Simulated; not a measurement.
# Clamped-ion strain scan in Si

Theory: DFT PBE, scalar-relativistic, plane waves, PAW. Cutoff 420 eV, Γ-centred 10×10×10 k-points, Gaussian smearing of 0.05 eV. No spin polarisation. Energies are free energies at this smearing, counted from the undisturbed cell; pressure is positive in compression.

Reference structure (relaxed at this level; this form isn't the usual structure):

```
Si
1.0
    -3.34576    3.34576    1.93051
     3.34576   -3.34576    1.93051
     3.34576    3.34576   -1.93051
Si
4
Cartesian
  1.1952 1.1952 0.0000
  2.1506 2.1506 1.9305
  2.1506 -2.1506 1.9305
  -2.1506 2.1506 1.9305
```

The cell is strained by ε times the Voigt pattern (1, -1, 0, 0, 0, 0) (xx, yy, zz, yz, xz, xy; engineering shear) with fractional coordinates fixed.

```csv
ε,ΔE (meV/atom),"stress summed along the pattern (GPa, tension positive)",gap on the mesh (eV)
-0.0200,9.8,-7.27,0.29
-0.0100,2.4,-3.62,0.35
0.0000,0.0,0.00,0.41
0.0025,0.2,0.91,0.39
0.0050,0.6,1.81,0.38
0.0075,1.4,2.72,0.36
0.0125,3.8,4.53,0.34
0.0150,5.5,5.44,0.32
0.0175,7.5,6.35,0.31
```

By symmetry 0.0200 repeats -0.0200, -0.0150 repeats 0.0150, 0.0100 repeats -0.0100, -0.0050 repeats 0.0050 in energy, with the opposite slope along the path.

Cost: 9 runs of about 1.3 core-minutes in all, on Intel Xeon Platinum 8375C (Ice Lake) (shared hosts).